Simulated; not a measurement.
Hg₃Se₂Cl₂, one structure, two calculations

Cell: a structure deposited in the COD, its atoms then relaxed with PBE in this cell.

Space group I2_13 (No. 199); a = 9.0600 Å.

| site | Wyckoff | site symmetry | x | y | z |
| --- | --- | --- | --- | --- | --- |
| Hg | 12b | 2.. | 0.3103 | 0.0000 | 0.2500 |
| Se | 8a | .3. | 0.2778 | 0.2778 | 0.2778 |
| Cl | 8a | .3. | 0.0155 | 0.0155 | 0.0155 |

One atom of each set is listed; the run and its k-mesh use a cell of 14 atoms with edges of 7.85, 7.85, 7.85 Å.

First run. Computed with an electronic-structure code: DFT, PBE, plane waves and PAW, scalar-relativistic, 420 eV cutoff, Γ-centred 5×5×5 k-points, Fermi–Dirac smearing 0.02 eV.

```json
{"site": "Hg", "V_zz (10²¹ V/m²)": "-41.8", "η": "0.27"}
{"site": "Se", "V_zz (10²¹ V/m²)": "-5.39", "η": "0.00"}
{"site": "Cl", "V_zz (10²¹ V/m²)": "-4.83", "η": "0.00"}
```

Second run. The same atoms and settings, except that the functional is r2SCAN and the cutoff is 500 eV.

Problem. Given the first result, estimate the second.

Solution. 

| site | V_zz | η | change of V_zz |
| --- | --- | --- | --- |
| Hg | -48.5 | 0.24 | -6.69 |
| Se | -5.78 | 0.00 | -0.39 |
| Cl | -4.46 | 0.00 | +0.37 |

The largest change of V_zz is on Hg, from -41.8 to -48.5. In per cent, |V_zz| changes by +16 on Hg, +7 on Se, -8 on Cl (all sites that start above 0.5).

Spin–orbit coupling is left out, which by the program's warning shifts gradients at and beside heavy atoms such as Hg by some per cent, and by up to a factor of two.

Cost: of two timed runs behind this (inputs of 14 atoms), the shorter took 2.2 min of wall time and the longer 3.7 min, on one thread of Arm Neoverse V2. Launch command: `dft run input.yaml --threads 1 --pin off --max-ram 2560MiB --backend cpu --events-out ev --progress --plain --runs-dir out`. The hosts were shared with other jobs. The program was a development build.
